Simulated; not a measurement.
Input for the program (plane-wave DFT, PAW):

```yaml
crystal:
  lattice:
    - [4.3205190237, 0.0, 0.0]
    - [-2.1602595118, 3.741679232, 0.0]
    - [0.0, 0.0, 7.13296547]
  atoms:
    - { symbol: Ga, position: [0.66666667, 0.33333333, 0.50068308] }
    - { symbol: Ga, position: [0.33333333, 0.66666667, 0.00068308] }
    - { symbol: Sb, position: [0.66666667, 0.33333333, 0.87421692] }
    - { symbol: Sb, position: [0.33333333, 0.66666667, 0.37421692] }
basis:
  ecutwfc: 420
kpoints:
  mp_grid: { grid: [12, 12, 6] }
hamiltonian:
  xc: pbe
scf:
  occupations: { method: gaussian, width: 0.1 }
output:
  forces: true
  stress: true
  eigenvalues: true
relax:
  adjacent_minimum: "off"
  f_tol: 0.005
  max_steps: 80
  cell: { stress_tol: 0.05 }
```

Launched with
```bash
dft run input.yaml --threads 2 --pin off --max-ram 5120MiB --backend cpu --events-out ev --progress --plain --runs-dir out
```

Theory: DFT PBE, scalar-relativistic, plane waves, PAW.

Part of what the program printed, abridged:

```
Pseudopotentials: kind: paw
Pseudopotential: Ga, paw, valence charge 13, recommended cutoff 420 eV (normal)
Pseudopotential: Sb, paw, valence charge 15, recommended cutoff 420 eV (normal)
Functional definition: PBE
Crystal: 4 atoms, lattice volume = 115.311 Å³
Basis set: ecut = 420 eV, 2249 PW (Γ), exchange–correlation on 60×60×96 points (8 copies of the dense FFT grid, shifted against one another)
Bands: 34, of which v1, the nominal top of the filled ones, is band 28 counted from 1 (27 counted from 0)
Symmetry: 12 space group operations
Space group: P63mc (ITA 186), of the structure as read, at distance tolerance 4.9e-5 Å
k-points: 76 of 864 (time reversal used)
Initial density: superposition of atomic densities (neutral atoms: chi_scale 0, normalization atom), corrected by the library's trained network
Initial wavefunctions: pseudopotential atomic-orbital guess
Functional: x = pbe(κ = 0.804, μ = 0.21951497), c = pbe(β = 0.06672455)
SCF iter   1: F=—  HF=-20535.605365 eV  |F-HF|=—  |Δ(HF+E_count)|=         —  Δρ=1.20e-3  dr2=2.13e-3  ethr=1.77e-3  ⟨swp⟩=6.2  Hψ=10641  notcnv=0
SCF iter   2: F=—  HF=-20535.602392 eV  |F-HF|=—  |Δ(HF+E_count)|=   2.97e-3  Δρ=7.36e-4  dr2=9.28e-4  ethr=3.81e-6  ⟨swp⟩=2.3  Hψ=5390  notcnv=0
SCF iter   3: F=—  HF=-20535.602423 eV  |F-HF|=—  |Δ(HF+E_count)|=   3.13e-5  Δρ=3.47e-4  dr2=2.13e-4  ethr=1.66e-6  ⟨swp⟩=2.0  Hψ=3839  notcnv=0
SCF iter   4: F=—  HF=-20535.602548 eV  |F-HF|=—  |Δ(HF+E_count)|=   1.24e-4  Δρ=1.82e-4  dr2=3.40e-5  ethr=3.81e-7  ⟨swp⟩=3.0  Hψ=4865  notcnv=0
SCF iter   5: F=—  HF=-20535.602530 eV  |F-HF|=—  |Δ(HF+E_count)|=   1.80e-5  Δρ=5.91e-5  dr2=4.28e-6  ethr=6.07e-8  ⟨swp⟩=2.0  Hψ=4610  notcnv=0
SCF iter   6: F=—  HF=-20535.602535 eV  |F-HF|=—  |Δ(HF+E_count)|=   5.58e-6  Δρ=1.26e-5  dr2=2.13e-7  ethr=7.64e-9  ⟨swp⟩=2.0  Hψ=3852  notcnv=0
SCF iter   7: F=-20535.602535 eV  HF=-20535.602535 eV  |F-HF|=3.61e-9  |Δ(HF+E_count)|=   3.80e-7  Δρ=3.72e-6  dr2=1.57e-8  ethr=1.79e-10  ⟨swp⟩=9.1  Hψ=11191  notcnv=0
SCF 1 converged in 7 iterations: F = -20535.602535 eV  dr2 = 1.57e-8
relax step   1: F+E_penalty+E_count = -20535.60253545 eV  Δ(F+E_penalty+E_count) = +0.000e0 eV  max|allowed force component| = 1.031e-2 eV/Å  Δτ_max = 0.0000 Å  P = +1.893 GPa  Ω = 115.311 Å³  (7 SCF iters, dr2 threshold 1.00e-7 eV, accepted)
Crystal: 4 atoms, lattice volume = 121.663 Å³
Basis set: ecut = 420 eV, 2383 PW (Γ), exchange–correlation on 60×60×96 points (8 copies of the dense FFT grid, shifted against one another)
Initial density: handed on by an earlier stage of this run
Initial wavefunctions: those handed on with the density
SCF iter   1: F=—  HF=-20535.623187 eV  |F-HF|=—  |Δ(HF+E_count)|=         —  Δρ=1.65e-3  dr2=4.01e-3  ethr=7.06e-6  ⟨swp⟩=2.0  Hψ=14307  notcnv=0
SCF iter   2: F=—  HF=-20535.623212 eV  |F-HF|=—  |Δ(HF+E_count)|=   2.46e-5  Δρ=1.11e-3  dr2=2.21e-3  ethr=7.06e-6  ⟨swp⟩=1.0  Hψ=2584  notcnv=0
SCF iter   3: F=—  HF=-20535.623389 eV  |F-HF|=—  |Δ(HF+E_count)|=   1.77e-4  Δρ=2.67e-4  dr2=2.24e-4  ethr=3.94e-6  ⟨swp⟩=2.0  Hψ=2787  notcnv=0
SCF iter   4: F=—  HF=-20535.623594 eV  |F-HF|=—  |Δ(HF+E_count)|=   2.06e-4  Δρ=1.17e-4  dr2=2.50e-5  ethr=3.99e-7  ⟨swp⟩=2.0  Hψ=3955  notcnv=0
SCF iter   5: F=—  HF=-20535.623620 eV  |F-HF|=—  |Δ(HF+E_count)|=   2.54e-5  Δρ=8.73e-5  dr2=7.16e-6  ethr=4.46e-8  ⟨swp⟩=2.0  Hψ=3955  notcnv=0
SCF iter   6: F=—  HF=-20535.623629 eV  |F-HF|=—  |Δ(HF+E_count)|=   9.05e-6  Δρ=2.93e-5  dr2=1.47e-6  ethr=1.28e-8  ⟨swp⟩=2.0  Hψ=3930  notcnv=0
SCF iter   7: F=-20535.623634 eV  HF=-20535.623634 eV  |F-HF|=4.78e-7  |Δ(HF+E_count)|=   4.82e-6  Δρ=8.67e-6  dr2=1.97e-7  ethr=7.14e-10  ⟨swp⟩=7.0  Hψ=11155  notcnv=0
SCF 2 converged in 7 iterations: F = -20535.623634 eV  dr2 = 1.97e-7
relax step   2: F+E_penalty+E_count = -20535.62363424 eV  Δ(F+E_penalty+E_count) = -2.110e-2 eV  max|allowed force component| = 1.615e-2 eV/Å  Δτ_max = 0.0037 Å  P = -0.632 GPa  Ω = 121.663 Å³  energy of the carried Pulay correction = -1.364e-3 eV  (7 SCF iters, dr2 threshold 4.00e-7 eV, accepted)
Crystal: 4 atoms, lattice volume = 120.010 Å³
Basis set: ecut = 420 eV, 2335 PW (Γ), exchange–correlation on 60×60×96 points (8 copies of the dense FFT grid, shifted against one another)
SCF iter   1: F=—  HF=-20535.627568 eV  |F-HF|=—  |Δ(HF+E_count)|=         —  Δρ=4.42e-4  dr2=2.59e-4  ethr=5.06e-7  ⟨swp⟩=3.1  Hψ=14595  notcnv=0
SCF iter   2: F=—  HF=-20535.627555 eV  |F-HF|=—  |Δ(HF+E_count)|=   1.27e-5  Δρ=2.92e-4  dr2=1.39e-4  ethr=4.63e-7  ⟨swp⟩=1.0  Hψ=2584  notcnv=0
SCF iter   3: F=—  HF=-20535.627558 eV  |F-HF|=—  |Δ(HF+E_count)|=   3.02e-6  Δρ=7.13e-5  dr2=1.33e-5  ethr=2.48e-7  ⟨swp⟩=2.0  Hψ=2797  notcnv=0
SCF iter   4: F=—  HF=-20535.627568 eV  |F-HF|=—  |Δ(HF+E_count)|=   1.03e-5  Δρ=5.35e-5  dr2=3.11e-6  ethr=2.38e-8  ⟨swp⟩=2.0  Hψ=3954  notcnv=0
SCF iter   5: F=—  HF=-20535.627568 eV  |F-HF|=—  |Δ(HF+E_count)|=   2.43e-8  Δρ=1.93e-5  dr2=6.58e-7  ethr=5.56e-9  ⟨swp⟩=2.0  Hψ=3954  notcnv=0
SCF iter   6: F=-20535.627570 eV  HF=-20535.627570 eV  |F-HF|=2.27e-7  |Δ(HF+E_count)|=   1.45e-6  Δρ=5.79e-6  dr2=6.62e-8  ethr=7.14e-10  ⟨swp⟩=6.2  Hψ=10482  notcnv=0
SCF 3 converged in 6 iterations: F = -20535.627570 eV  dr2 = 6.62e-8
relax step   3: F+E_penalty+E_count = -20535.62756993 eV  Δ(F+E_penalty+E_count) = -3.936e-3 eV  max|allowed force component| = 3.768e-3 eV/Å  Δτ_max = 0.0021 Å  P = -0.048 GPa  Ω = 120.010 Å³  energy of the carried Pulay correction = -1.016e-3 eV  (6 SCF iters, dr2 threshold 4.00e-7 eV, accepted)
Crystal: 4 atoms, lattice volume = 119.880 Å³
SCF iter   1: F=—  HF=-20535.627624 eV  |F-HF|=—  |Δ(HF+E_count)|=         —  Δρ=7.68e-5  dr2=5.64e-6  ethr=1.15e-8  ⟨swp⟩=3.2  Hψ=13554  notcnv=0
SCF iter   2: F=—  HF=-20535.627616 eV  |F-HF|=—  |Δ(HF+E_count)|=   8.83e-6  Δρ=4.63e-5  dr2=2.83e-6  ethr=1.01e-8  ⟨swp⟩=1.0  Hψ=2584  notcnv=0
SCF iter   3: F=—  HF=-20535.627615 eV  |F-HF|=—  |Δ(HF+E_count)|=   1.98e-7  Δρ=1.02e-5  dr2=2.24e-7  ethr=5.06e-9  ⟨swp⟩=2.0  Hψ=3153  notcnv=0
SCF iter   4: F=—  HF=-20535.627616 eV  |F-HF|=—  |Δ(HF+E_count)|=   1.46e-7  Δρ=6.34e-6  dr2=6.28e-8  ethr=4.01e-10  ⟨swp⟩=2.0  Hψ=3954  notcnv=0
SCF iter   5: F=—  HF=-20535.627616 eV  |F-HF|=—  |Δ(HF+E_count)|=   1.11e-8  Δρ=2.96e-6  dr2=2.25e-8  ethr=1.12e-10  ⟨swp⟩=2.0  Hψ=3946  notcnv=0
SCF iter   6: F=-20535.627616 eV  HF=-20535.627616 eV  |F-HF|=3.15e-9  |Δ(HF+E_count)|=   2.34e-8  Δρ=1.03e-6  dr2=2.42e-9  ethr=1.86e-11  ⟨swp⟩=5.0  Hψ=8836  notcnv=0
SCF 4 converged in 6 iterations: F = -20535.627616 eV  dr2 = 2.42e-9
relax step   4: F+E_penalty+E_count = -20535.62761563 eV  Δ(F+E_penalty+E_count) = -4.570e-5 eV  max|allowed force component| = 1.090e-3 eV/Å  Δτ_max = 0.0008 Å  P = +0.001 GPa  Ω = 119.880 Å³  energy of the carried Pulay correction = -9.885e-4 eV  (6 SCF iters, dr2 threshold 1.04e-8 eV, accepted)
Basis set: ecut = 420 eV, 2335 PW (Γ), exchange–correlation on 60×60×100 points (8 copies of the dense FFT grid, shifted against one another)
Initial wavefunctions: pseudopotential atomic-orbital guess (no wavefunctions were taken with the density)
SCF iter   1: F=—  HF=-20535.621895 eV  |F-HF|=—  |Δ(HF+E_count)|=         —  Δρ=4.26e-4  dr2=6.68e-6  ethr=5.10e-7  ⟨swp⟩=3.1  Hψ=16808  notcnv=0
SCF iter   2: F=—  HF=-20535.626811 eV  |F-HF|=—  |Δ(HF+E_count)|=   4.92e-3  Δρ=2.17e-4  dr2=1.70e-6  ethr=1.19e-8  ⟨swp⟩=2.7  Hψ=4038  notcnv=0
SCF iter   3: F=—  HF=-20535.628471 eV  |F-HF|=—  |Δ(HF+E_count)|=   1.66e-3  Δρ=3.94e-5  dr2=8.28e-8  ethr=3.04e-9  ⟨swp⟩=2.3  Hψ=3972  notcnv=0
SCF iter   4: F=—  HF=-20535.628527 eV  |F-HF|=—  |Δ(HF+E_count)|=   5.56e-5  Δρ=6.31e-6  dr2=3.36e-8  ethr=1.48e-10  ⟨swp⟩=2.0  Hψ=3955  notcnv=0
SCF iter   5: F=—  HF=-20535.628527 eV  |F-HF|=—  |Δ(HF+E_count)|=   5.43e-7  Δρ=2.40e-6  dr2=1.27e-8  ethr=6.00e-11  ⟨swp⟩=2.0  Hψ=3786  notcnv=0
SCF iter   6: F=—  HF=-20535.628527 eV  |F-HF|=—  |Δ(HF+E_count)|=   4.23e-8  Δρ=1.33e-6  dr2=5.26e-9  ethr=2.27e-11  ⟨swp⟩=2.1  Hψ=2947  notcnv=0
SCF iter   7: F=—  HF=-20535.628527 eV  |F-HF|=—  |Δ(HF+E_count)|=   1.37e-8  Δρ=5.63e-7  dr2=1.08e-9  ethr=9.40e-12  ⟨swp⟩=2.0  Hψ=3190  notcnv=0
SCF iter   8: F=—  HF=-20535.628527 eV  |F-HF|=—  |Δ(HF+E_count)|=   1.17e-9  Δρ=2.35e-7  dr2=1.90e-10  ethr=1.93e-12  ⟨swp⟩=2.0  Hψ=3194  notcnv=0
SCF iter   9: F=-20535.628527 eV  HF=-20535.628527 eV  |F-HF|=7.28e-12  |Δ(HF+E_count)|=  2.55e-10  Δρ=5.08e-8  dr2=7.21e-12  ethr=1.00e-12  ⟨swp⟩=3.4  Hψ=9132  notcnv=0
SCF 5 converged in 9 iterations: F = -20535.628527 eV  dr2 = 7.21e-12
SCF converged after 9 iterations
Free energy (F): -20535.628527 eV
Harris-Foulkes:  -20535.628527 eV  (|F-HF|=7.28e-12)
Internal energy: -20535.628163 eV  (E = F + TS)
E sigma→0 (E₀):  -20535.628345 eV
Entropy (-TS):   -0.000365 eV (-0.091 meV/atom)
Fermi energy:    7.232369 eV
--- Per-component energies (eV) ---
  E_band       = -549.374318
  E_kinetic    = 644.037193
  E_local      = -7963.188703  (includes V_loc(G=0)·N_el)
  E_nonlocal   = 1574.144744
  E_hartree    = 3658.036645
  E_xc         = -413.663508
  E_vxc        = -306.588210  (∫ρ·V_xc dr)
  E_paw        = -13129.607681  (= ΣΔE_a)
  E_vpaw       = -1813.852225  (= ΣTr[D̂ρ^β])
  E_aug_tail   = -0.000243  (compensation charges beyond the density's cutoff)
  E_ewald      = -4905.386610
  E_smearing   = -0.000365  (= −TS)
--- Forces (eV/Å), atoms counted from 1 ---
  atom   1  Ga     0.00000000     0.00000000     0.00110211
  atom   2  Ga     0.00000000     0.00000000     0.00110211
  atom   3  Sb     0.00000000     0.00000000    -0.00110208
  atom   4  Sb     0.00000000     0.00000000    -0.00110208
--- Stress (GPa, compression-positive) ---
       -0.019408       0.000000       0.000000
        0.000000      -0.019408       0.000000
        0.000000       0.000000       0.026557
  P = ⅓ Tr σ = -0.0041 GPa (-0.041 kbar)
--- Band table (eV; the first three rows and the last of 76) ---
  k-point 0: bands = ["-21.5671", "-21.5666", "-21.5647", "-21.5647", "-21.5637", "-21.5637", "-21.5504", "-21.5504", "-21.5485", "-21.5485", "-7.8235", "-7.8005", "-7.7995", "-7.7995", "-7.7922", "-7.7922", "-7.7601", "-7.7601", "-7.7567", "-7.7567", "-4.0499", "-2.5542", "0.9882", "6.0264", "6.0264", "6.8859", "7.0792", "7.2190", "7.2190", "7.2840", "9.7807", "9.7807", "10.1198", "11.5447"]
  k-point 1: bands = ["-21.5671", "-21.5666", "-21.5646", "-21.5646", "-21.5637", "-21.5637", "-21.5503", "-21.5503", "-21.5487", "-21.5487", "-7.8220", "-7.8020", "-7.7990", "-7.7990", "-7.7928", "-7.7928", "-7.7598", "-7.7598", "-7.7569", "-7.7569", "-3.9828", "-2.7207", "1.2947", "5.6784", "6.0859", "6.0859", "7.1038", "7.1038", "7.3590", "8.0238", "9.8995", "9.8995", "10.1526", "11.3903"]
  k-point 2: bands = ["-21.5670", "-21.5667", "-21.5644", "-21.5644", "-21.5639", "-21.5639", "-21.5499", "-21.5499", "-21.5490", "-21.5490", "-7.8178", "-7.8063", "-7.7979", "-7.7979", "-7.7943", "-7.7943", "-7.7591", "-7.7591", "-7.7574", "-7.7574", "-3.7860", "-3.0886", "2.0785", "4.3697", "6.2581", "6.2581", "6.8306", "6.8306", "7.5780", "8.2285", "10.2004", "10.2004", "10.8520", "11.0245"]
  k-point 75: bands = ["-21.5659", "-21.5659", "-21.5629", "-21.5629", "-21.5626", "-21.5626", "-21.5489", "-21.5489", "-21.5488", "-21.5488", "-7.8312", "-7.8312", "-7.7857", "-7.7857", "-7.7854", "-7.7854", "-7.7602", "-7.7602", "-7.7600", "-7.7600", "-1.9595", "-1.9595", "0.7234", "0.7234", "3.8136", "3.8136", "5.5824", "5.5824", "8.5703", "8.5703", "11.2512", "11.2512", "12.3890", "12.3890"]
--- Relaxed structure (4 steps of the walk, 4 accepted, 1 SCFs on fresh bases) ---
  F+E_penalty+E_count = -20535.62852732 eV   max|allowed force component| = 1.102e-3 eV/Å   (the final SCF, on the basis selected at the relaxed cell)
  cell:  # Å, volume = 119.8805 Å³
    - [4.37980211, 0.0, 0.0]
    - [-2.18990105, 3.79301989, 0.0]
    - [0.0, 0.0, 7.21620393]
  atoms:
    - { symbol: Ga, position: [0.66666666, 0.33333333, 0.50035380] }
    - { symbol: Ga, position: [0.33333333, 0.66666666, 0.00035380] }
    - { symbol: Sb, position: [0.66666666, 0.33333333, 0.87454619] }
    - { symbol: Sb, position: [0.33333333, 0.66666666, 0.37454619] }
```

The relaxation met its thresholds.

The run took 2.2 min on 2 threads of Intel(R) Xeon(R) Processor @ 2.50GHz (Skylake/Cascade Lake), on a shared host, peak memory 0.57 GiB.